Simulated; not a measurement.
Crystal: CrCuSe2.

```
CELL_PARAMETERS angstrom
1.83800 1.06117 6.45667
-1.83800 1.06117 6.45667
0.00000 -2.12234 6.45667
ATOMIC_POSITIONS crystal
Se 0.26100 0.26100 0.26100
Se 0.73900 0.73900 0.73900
Cu 0.85600 0.85600 0.85600
Cr 0.00000 0.00000 0.00000
```

Base run:

- Program: an electronic-structure code
- Functional: r2SCAN
- Potentials or basis: built-in PAW
- Cutoff: 500 eV (not typed: the program's choice for these potentials)
- k mesh: 9 × 9 × 9
- Occupations: fermi-dirac, width 0.05 eV
- Spin: collinear spin, ferromagnetic start
- Starting moments: [0.0, 0.0, 0.6, 3.0] μB
- Hubbard terms: Cr d U = 4 eV, Cu d U = 4 eV

Its results: band gap on the k mesh none (metal or under the smearing width); pressure 4.9 GPa; net moment 3.00 μB per cell; site moments Se -0.17, -0.22; Cu -0.06; Cr +3.32 μB; largest force 1.031 eV/Å.

Q: The run is repeated on the same cell with these changes: hubbard terms from Cr d U = 4 eV, Cu d U = 4 eV to none; hubbard projectors from ortho-atomic (the default) to none. What comes out?

A: Band gap on the k mesh 0.26 eV, indirect (least direct gap 0.91 eV); pressure 0.9 GPa; net moment 3.00 μB per cell; site moments Se -0.05, -0.09; Cu -0.02; Cr +2.93 μB; largest force 0.936 eV/Å.

Caveats: the magnetic or orbital state may not be the lowest; only a ferromagnetic start was run, and an antiferromagnetic order may lie lower in energy; the PAW data sets come from PBE, with cores solved anew for the run's functional, which leaves a small shift of forces and pressure; forces of over 1 eV/Å show positions far from the minimum, so gaps and moduli don't describe the material at rest (some runs); the k mesh misses the band edges, so the gap on the mesh is wider than the one along the path (some runs).

Wall-clock times with 4 atoms in the input: r2SCAN band structure, 2.9 min; r2SCAN+U band structure, 3.4 min. They ran on 2 threads of Arm Neoverse V2. Launch command: `dft run input.yaml --threads 2 --pin off --max-ram 5632MiB --backend cpu --events-out ev --progress --plain --runs-dir out`. Each time covers all that its run computed. The hosts were shared, and the program was a development build.
